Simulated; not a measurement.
Simulated. Plane-wave DFT: natural occupations of the f shells on orthogonalised atomic orbitals at the end of the run, rising, by spin; atoms or cell relaxed as the task says.

```
cell
1.0
    -5.4338   -5.4338   -5.4338
     5.4338    5.4338   -5.4338
     5.4338   -5.4338    5.4338
Gd Si
1 31
Direct
  0.5000 0.7500 0.5000
  0.5000 0.5000 0.7500
  0.2500 0.7500 0.7500
  0.5000 0.2500 0.0000
  0.2500 0.5000 0.0000
  0.0000 0.7500 0.0000
  0.5000 0.0000 0.2500
  0.2500 0.2500 0.2500
  0.0000 0.5000 0.2500
  0.7500 0.7500 0.2500
  0.2500 0.0000 0.5000
  0.0000 0.2500 0.5000
  0.7500 0.5000 0.5000
  0.0000 0.0000 0.7500
  0.7500 0.2500 0.7500
  0.7500 0.0000 0.0000
  0.7500 0.7500 0.5000
  0.7500 0.5000 0.7500
  0.5000 0.7500 0.7500
  0.7500 0.2500 0.0000
  0.5000 0.5000 0.0000
  0.2500 0.7500 0.0000
  0.7500 0.0000 0.2500
  0.5000 0.2500 0.2500
  0.2500 0.5000 0.2500
  0.0000 0.7500 0.2500
  0.5000 0.0000 0.5000
  0.2500 0.2500 0.5000
  0.0000 0.5000 0.5000
  0.2500 0.0000 0.7500
  0.0000 0.2500 0.7500
  0.0000 0.0000 0.0000
```

Starting moments (μB): Gd 7; others 0.

| quantity | value |
| --- | --- |
| cell charge | 0 e |
| spin | collinear |
| scf start | atoms |
| lower state search | off |
| functional | PBEsol |
| wave cutoff | 420 eV |
| k mesh | 2, 2, 2 |
| k shift | 0.5, 0.5, 0.5 mesh steps |
| gaussian smearing | 0.02 eV |
| task | relax atoms |

Question: How are the f shells occupied at the end?

Answer: 

| shell atom | shell element | shell spin | shell occupation 1 (e) | shell occupation 2 (e) | shell occupation 3 (e) | shell occupation 4 (e) | shell occupation 5 (e) | shell occupation 6 (e) | shell occupation 7 (e) |
| --- | --- | --- | --- | --- | --- | --- | --- | --- | --- |
| 1 | Gd | up | 1 | 1 | 1 | 1 | 1 | 1 | 1 |
| 1 | Gd | down | 0.01 | 0.01 | 0.01 | 0.02 | 0.02 | 0.02 | 0.02 |

Caveats: Gd without a U keeps its half-filled shell, but its 4f levels lie too near the Fermi level; a carrier lies in a band of the host or at its edge, so the energy may hold band filling; occupations loosely converged; open f or d shells may hold a state above the lowest; the supercell is small.

Run times: 5 timed runs behind this needed 0.85 to 42 s of wall time each (median 1.9 s), on 8 threads of Arm Neoverse V1. For example: PBEsol cell relaxation (2 atoms), 0.85 s; PBEsol single point (32 atoms), 1.9 s; PBEsol phonon run, 2.4 s; PBEsol relaxation (32 atoms), 42 s. Launch command: `dft run input.yaml --threads 8 --pin off --max-ram 16384MiB --backend cpu --events-out ev --progress --plain --runs-dir out`. Each time covers all that its run computed. The machines were shared, and the program was a development build.
